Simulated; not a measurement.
A run of the program is set up as follows.

input.yaml

```yaml
crystal:
  lattice:
    - [0.18960382, -2.17228837, -2.0431441]
    - [-2.01972352, 0.10629521, -1.95983549]
    - [2.38320037, 2.28583939, -4.38944304]
  atoms:
    - { symbol: Cu, position: [0.45623224, 0.53068563, 0.48541174] }
    - { symbol: Cu, position: [0.97428428, 0.98586739, 0.0243612] }
    - { symbol: O, position: [0.80166267, 0.74472112, 0.73928024] }
    - { symbol: O, position: [0.26782081, 0.23872587, 0.25094681] }
hamiltonian:
  xc: rpbe
  pseudopotentials: { kind: paw }
  dispersion: d3bj
kpoints:
  mp_grid: { grid: [10, 10, 5] }
scf:
  occupations: { method: fermi_dirac, width: 0.05 }
output:
  forces: true
  stress: true
  eigenvalues: true
relax:
  f_tol: 0.01
  max_steps: 40
  cell: { stress_tol: 0.05 }
```

Potentials or basis: built-in PAW.

Run with:

```console
$ dft run input.yaml --threads 2 --pin off --max-ram 5632MiB --backend cpu --events-out ev --progress --plain --runs-dir out
```

**Question.** What does it give for the relaxed cell?

**Answer.** a = 2.857 Å, b = 2.857 Å, c = 5.027 Å, α = 76.36°, β = 76.36°, γ = 63.79°.

**Question.** Predict the relaxed volume.

**Answer.** 8.84 Å³/atom.

**Question.** Estimate the band gap on the k mesh.

**Answer.** None (metal or under the smearing width).

The path:
```csv
step,energy change (eV),largest force (eV/Å),volume (Å³)
1,0.0000,1.6334,40.12
2,-0.6606,1.2365,36.79
3,-0.9394,0.4092,35.15
4,-0.9686,0.1464,34.27
5,-0.9815,0.0973,34.58
6,-0.9882,0.0967,34.77
7,-0.9954,0.0443,35.22
8,-0.9994,0.1097,34.78
9,-1.0064,0.0265,35.29
10,-1.0066,0.0141,35.42
11,-1.0066,0.0028,35.47
12,-0.9959,0.0043,35.47
13,-0.9967,0.0023,35.35
14,-0.9966,0.0004,35.37
15,-0.9962,0.0002,35.37
```

Caveat: the plane-wave basis is chosen anew once the cell has moved, so the energies of steps on either side of that aren't comparable; the pressure holds a Pulay correction of +0.7 GPa for the finite cutoff; the run has no spin polarisation; semilocal functionals often make such compounds metallic where correlation or magnetic order opens a gap, which also shifts bond lengths; pairwise dispersion overbinds metals, which lowers pressure and volume; the PAW data sets come from PBE, with cores solved anew for the run's functional, which leaves a small shift of forces and pressure. With open d or f shells a metallic result of RPBE can be an artefact of self-interaction; +U or a hybrid may open a gap.

Time and hardware: the RPBE+D3(BJ) cell relaxation behind this (4 atoms in its input) took 3.8 min of wall time on 2 threads of Arm Neoverse V2, with a peak memory of 0.5 GiB. The host was shared, and the program was a development build.
